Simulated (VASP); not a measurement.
## VASP 6.6.1, PBE single-point calculation, LiHF2 (strained database structure)

INCAR

```
LELF = .TRUE.
EDIFF = 1E-7
NBANDS = 17
NELM = 120
LASPH = .TRUE.
LREAL = .FALSE.
NSW = 0
ISMEAR = -1
SIGMA = 0.02
LWAVE = .FALSE.
LCHARG = .TRUE.
ENCUT = 520
ISIF = 2
IBRION = -1
PREC = Accurate
GGA = PE
```

KPOINTS

```
KPOINTS created by Atomic Simulation Environment
0
Gamma
10 10 10
0 0 0
```

KPOINTS_OPT

```
special points
9
Reciprocal
0.0000000000 0.0000000000 0.0000000000 1
0.5000000000 0.5000000000 0.5000000000 1
0.8082027842 0.1917972158 0.5000000000 1
0.5000000000 -0.1917972158 0.1917972158 1
0.5000000000 0.0000000000 0.0000000000 1
0.3458986079 -0.3458986079 0.0000000000 1
0.6541013921 0.0000000000 0.3458986079 1
0.5000000000 0.0000000000 0.5000000000 1
0.3541670000 0.4375000000 0.4375000000 1
```

POSCAR

```
Li H  F
 1.0000000000000000
     1.4084060206100748    0.8131435951108500    4.1881345635032359
    -1.4084060206100748    0.8131435951108500    4.1881345635032359
     0.0000000000000000   -1.6262871902716998    4.1881345634935281
 Li  H   F
   1   1   2
Cartesian
  0.0000000000000000  0.0000000000000000  0.0000000000000000
 -0.0000000000000000 -0.0000000000249998  6.2822018452500012
  0.0000000000000000 -0.0000000000205760  5.1705322269010647
 -0.0000000000000001 -0.0000000000294237  7.3938714635989395
```

VASP ran with the recommended PBE PAW datasets (18 valence electrons in the cell).

Command

```
mpirun -np 1 vasp_std
```

OSZICAR

```
N       E                     dE             d eps       ncg     rms          rms(c)
DAV:   1     0.779835320832E+02    0.77984E+02   -0.99414E+03  4000   0.107E+03
DAV:   2    -0.158034207785E+02   -0.93787E+02   -0.91100E+02  5067   0.255E+02
DAV:   3    -0.191415236193E+02   -0.33381E+01   -0.33214E+01  4911   0.427E+01
DAV:   4    -0.192207429834E+02   -0.79219E-01   -0.79169E-01  4581   0.717E+00
DAV:   5    -0.192227810671E+02   -0.20381E-02   -0.20380E-02  4653   0.949E-01    0.672E+00
DAV:   6    -0.179867736226E+02    0.12360E+01   -0.22463E+00  4066   0.139E+01    0.207E+00
DAV:   7    -0.179471415166E+02    0.39632E-01   -0.13018E-01  5250   0.326E+00    0.132E+00
DAV:   8    -0.179466047672E+02    0.53675E-03   -0.43025E-02  4799   0.215E+00    0.171E-01
DAV:   9    -0.179477086086E+02   -0.11038E-02   -0.50456E-03  4564   0.587E-01    0.847E-02
DAV:  10    -0.179480156378E+02   -0.30703E-03   -0.28286E-04  4180   0.181E-01    0.245E-02
DAV:  11    -0.179480692693E+02   -0.53631E-04   -0.78885E-05  4244   0.742E-02    0.162E-02
DAV:  12    -0.179480765221E+02   -0.72528E-05   -0.14876E-05  4190   0.317E-02    0.459E-03
DAV:  13    -0.179480763938E+02    0.12837E-06   -0.76526E-07  5472   0.865E-03    0.112E-03
DAV:  14    -0.179480764896E+02   -0.95833E-07   -0.97144E-08  3633   0.290E-03
   1 F= -.17948076E+02 E0= -.17948076E+02  d E =-.157348E-13
       N       E                     dE             ncg
DAV:   1     0.144015684196E+04   -0.68473E+04      306
DAV:   2     0.587182069057E+03   -0.85297E+03      415
DAV:   3     0.558845666243E+03   -0.28336E+02      401
DAV:   4     0.558493612440E+03   -0.35205E+00      354
DAV:   5     0.558486896509E+03   -0.67159E-02      390
DAV:   6     0.558486748290E+03   -0.14822E-03      400
DAV:   7     0.558486743574E+03   -0.47155E-05      367
DAV:   8     0.558486743405E+03   -0.16943E-06      352
DAV:   9     0.558486743398E+03   -0.68444E-08      286
```

From OUTCAR

```
k-points           NKPTS =    116   k-points in BZ     NKDIM =    116   number of bands    NBANDS=     17

   NELECT =      18.0000    total number of electrons

   dimension x,y,z NGX =    36 NGY =   36 NGZ =   36
   dimension x,y,z NGXF=    72 NGYF=   72 NGZF=   72

  energy-cutoff  :      520.00
  volume of cell :       28.78
      direct lattice vectors                 reciprocal lattice vectors
     1.408406021  0.813143595  4.188134564     0.355011263  0.204965848  0.079589929
    -1.408406021  0.813143595  4.188134564    -0.355011263  0.204965848  0.079589929
     0.000000000 -1.626287190  4.188134563     0.000000000 -0.409931696  0.079589929

 k-points in reciprocal lattice and weights: KPOINTS created by Atomic Simulation Env
   0.00000000  0.00000000  0.00000000       0.001
   0.10000000  0.00000000 -0.00000000       0.006
   0.20000000  0.00000000 -0.00000000       0.006
   0.30000000  0.00000000 -0.00000000       0.006
   0.40000000  0.00000000  0.00000000       0.006
   0.50000000  0.00000000  0.00000000       0.003
   0.10000000  0.10000000 -0.00000000       0.006
   0.20000000  0.10000000 -0.00000000       0.012
   ...

 E-fermi :  -1.2846

 k-point     1 :       0.0000    0.0000    0.0000
  band No.  band energies     occupation
      1     -42.0230      2.00000
      2     -23.4396      2.00000
      3     -21.6808      2.00000
      4      -8.1291      2.00000
      5      -2.2744      2.00000
      6      -2.2744      2.00000
      7      -2.1149      2.00000
      8      -2.1149      2.00000
      9      -2.0474      2.00000
     10       7.2372      0.00000
     11      12.0586      0.00000
     12      16.9766      0.00000
     13      17.8444      0.00000
     14      19.6565      0.00000
     15      19.6565      0.00000
     16      23.4974      0.00000
     17      23.4974      0.00000

 k-point     2 :       0.1000    0.0000   -0.0000
  band No.  band energies     occupation
      1     -42.0178      2.00000
      2     -23.4012      2.00000
      3     -21.6616      2.00000
      4      -8.0730      2.00000
      5      -2.6209      2.00000
      6      -2.3351      2.00000
      7      -2.2975      2.00000
      8      -2.1470      2.00000
      9      -2.0034      2.00000
     10       7.5594      0.00000
     11      12.4313      0.00000
     12      16.9081      0.00000
     13      17.5353      0.00000
     14      19.6025      0.00000
     15      19.6717      0.00000
     16      21.2516      0.00000
     17      23.5181      0.00000

 k-point     3 :       0.2000    0.0000   -0.0000
  band No.  band energies     occupation
      1     -42.0042      2.00000
      2     -23.2981      2.00000
      3     -21.6123      2.00000
      4      -7.9256      2.00000
      5      -3.3346      2.00000
      6      -2.6954      2.00000
      7      -2.4780      2.00000
      8      -2.2432      2.00000
      9      -2.0743      2.00000
     10       8.3643      0.00000
     11      13.4060      0.00000
     12      16.1558      0.00000
     13      17.3876      0.00000
     14      18.8789      0.00000
     15      19.4566      0.00000
     16      19.6985      0.00000
     17      23.4610      0.00000

 k-point     4 :       0.3000    0.0000   -0.0000
  band No.  band energies     occupation
      1     -41.9875      2.00000
      2     -23.1648      2.00000
      3     -21.5529      2.00000
      4      -7.7462      2.00000
      5      -4.0706      2.00000
      6      -3.1650      2.00000
      7      -2.6357      2.00000
      8      -2.3740      2.00000
      9      -2.1931      2.00000
     10       9.3508      0.00000
     11      14.4324      0.00000
     12      14.9838      0.00000
     13      17.4320      0.00000
     14      17.8804      0.00000
     15      18.9002      0.00000
     16      19.7134      0.00000
     17      23.2473      0.00000

 k-point     5 :       0.4000    0.0000    0.0000
  band No.  band energies     occupation
      1     -41.9740      2.00000
      2     -23.0512      2.00000
      3     -21.5064      2.00000
      4      -7.6083      2.00000
      5      -4.6006      2.00000
      6      -3.5036      2.00000
      7      -2.7524      2.00000
      8      -2.4852      2.00000
      9      -2.3069      2.00000
     10      10.2950      0.00000
     11      13.3479      0.00000
     12      15.6228      0.00000
     13      17.4829      0.00000
     14      17.7020      0.00000
     15      18.5815      0.00000
     16      19.7194      0.00000
     17      22.0466      0.00000

 k-point     6 :       0.5000    0.0000    0.0000
  band No.  band energies     occupation
      1     -41.9688      2.00000
      2     -23.0064      2.00000
      3     -21.4890      2.00000
      4      -7.5588      2.00000
      5      -4.7915      2.00000
      6      -3.6201      2.00000
      7      -2.7948      2.00000
      8      -2.5287      2.00000
      9      -2.3556      2.00000
     10      10.8354      0.00000
     11      12.6445      0.00000
     12      15.8847      0.00000
     13      17.5761      0.00000
     14      17.7470      0.00000
     15      18.5279      0.00000
     16      19.7220      0.00000
     17      21.4343      0.00000

 k-point     7 :       0.1000    0.1000   -0.0000
  band No.  band energies     occupation
      1     -42.0178      2.00000
      2     -23.3928      2.00000
      3     -21.6750      2.00000
      4      -8.0378      2.00000
      5      -2.5030      2.00000
      6      -2.4393      2.00000
      7      -2.4359      2.00000
      8      -2.0387      2.00000
      9      -2.0377      2.00000
     10       7.6007      0.00000
     11      12.3870      0.00000
     12      16.8844      0.00000
     13      17.6206      0.00000
     14      19.6137      0.00000
     15      19.6347      0.00000
     16      21.1472      0.00000
     17      23.7841      0.00000

 k-point     8 :       0.2000    0.1000   -0.0000
  band No.  band energies     occupation
      1     -42.0084      2.00000
      2     -23.3134      2.00000
      3     -21.6537      2.00000
      4      -7.9029      2.00000
      5      -3.0864      2.00000
      6      -2.7109      2.00000
      7      -2.4339      2.00000
      8      -2.1566      2.00000
      9      -2.1083      2.00000
     10       8.2063      0.00000
     11      12.9876      0.00000
     12      16.6151      0.00000
     13      17.3721      0.00000
     14      19.0125      0.00000
     15      19.5434      0.00000
     16      19.9296      0.00000
     17      23.8776      0.00000

 k-point     9 :       0.3000    0.1000    0.0000
  band No.  band energies     occupation
      1     -41.9933      2.00000
      2     -23.1889      2.00000
      3     -21.6072      2.00000
      4      -7.7208      2.00000
      5      -3.8112      2.00000
      6      -3.0139      2.00000
      7      -2.5330      2.00000
      8      -2.4665      2.00000
      9      -2.2013      2.00000
     10       9.1172      0.00000
     11      13.9104      0.00000
     12      15.8012      0.00000
     13      17.1826      0.00000
     14      17.9628      0.00000
     15      19.3214      0.00000
     16      19.5365      0.00000
     17      23.4991      0.00000

 k-point    10 :       0.4000    0.1000    0.0000
  band No.  band energies     occupation
      1     -41.9781      2.00000
      2     -23.0638      2.00000
      3     -21.5540      2.00000
      4      -7.5673      2.00000
      5      -4.4038      2.00000
      6      -3.3106      2.00000
      7      -2.7964      2.00000
      8      -2.6268      2.00000
      9      -2.2852      2.00000
     10      10.0870      0.00000
     11      13.9554      0.00000
     12      15.3305      0.00000
     13      17.1385      0.00000
     14      17.7529      0.00000
     15      18.8487      0.00000
     16      19.6614      0.00000
     17      21.8232      0.00000

 k-point    11 :       0.5000    0.1000   -0.0000
  band No.  band energies     occupation
      1     -41.9688      2.00000
      2     -22.9896      2.00000
      3     -21.5126      2.00000
      4      -7.5026      2.00000
      5      -4.7088      2.00000
      6      -3.5360      2.00000
      7      -2.9680      2.00000
      8      -2.6831      2.00000
      9      -2.3185      2.00000
     10      10.9464      0.00000
     11      12.9660      0.00000
     12      15.6331      0.00000
     13      17.1971      0.00000
     14      17.6971      0.00000
     15      18.7355      0.00000
     16      20.1772      0.00000
     17      20.4848      0.00000

 ...

  Total        2.2688881      2.2688881      4.2869178      0.0000000     -0.0000000      0.0000000
  in kB      126.3155063    126.3155063    238.6650039      0.0000000     -0.0000000      0.0000000
  external PRESSURE =     163.7653389 kB  Pullay stress =       0.0000000 kB

 POSITION                                       TOTAL-FORCE (eV/Angst)
 -----------------------------------------------------------------------------------
      0.00000      0.00000      0.00000        -0.000000      0.000000      0.000000
      0.00000     -0.00000      6.28220         0.000000      0.000000      0.000000
      0.00000     -0.00000      5.17053        -0.000000      0.000000     -0.145470
      0.00000     -0.00000      7.39387        -0.000000     -0.000000      0.145470
 -----------------------------------------------------------------------------------
    total drift:                               -0.000000      0.000000      0.000000

  FREE ENERGIE OF THE ION-ELECTRON SYSTEM (eV)
  ---------------------------------------------------
  free  energy   TOTEN  =       -17.9480764896 eV

  energy  without entropy=      -17.9480764896  energy(sigma->0) =      -17.94807649
```

```
gap between bands v and c : 9.08 eV
least direct gap          : 9.28 eV
pressure                  : 16.4 GPa
largest force             : 0.15 eV/Å
```

Band v is the last that the valence electrons fill when counted band by band, and c is the next.

The run took about 90 s on one core of a shared host (Intel Xeon Platinum 8488C) and held 0.25 GiB at most.
